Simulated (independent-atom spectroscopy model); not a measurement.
**LiSbO₃: X-ray fluorescence**

Material: LiSbO₃, density 5.446 g/cm³ (from a DFT-relaxed cell). Calculated with the Sherman equation for a thick sample under monochromatic light: primary fluorescence only, ideal detector. Only a fixed set of main lines is modelled (Kα, Kβ; from Sc Lℓ, Lη, Lα, Lβ1-4,6,15, Lγ1-3; from Gd Mα and Mβ, which are rough), and Siegbahn partners within 80 eV are merged at their weighted mean. Lines under 1 keV or 0.3 % are left out.

Conditions: 15 keV photons, incidence 45°, take-off 45° from the surface.

```csv
energy (keV),assignment,relative intensity,depth (μm)
3.188,Sb Lℓ,2.8,2.8
3.437,Sb Lη,1.3,3.3
3.604,"Sb Lα1,2",100.0,3.7
3.844,Sb Lβ1,60.7,4.3
3.915,"Sb Lβ3,4",40.9,4.4
3.980,Sb Lβ6,0.97,4.6
4.101,"Sb Lβ2,15",16.9,4.9
4.349,Sb Lγ1,4.0,2.2
4.600,"Sb Lγ2,3",3.5,1.9
```

The depth is the 1/e sampling depth of each line in this geometry.

No peak is listed for Li, O: its lines are not excited, lie outside the range or fall under the cut.
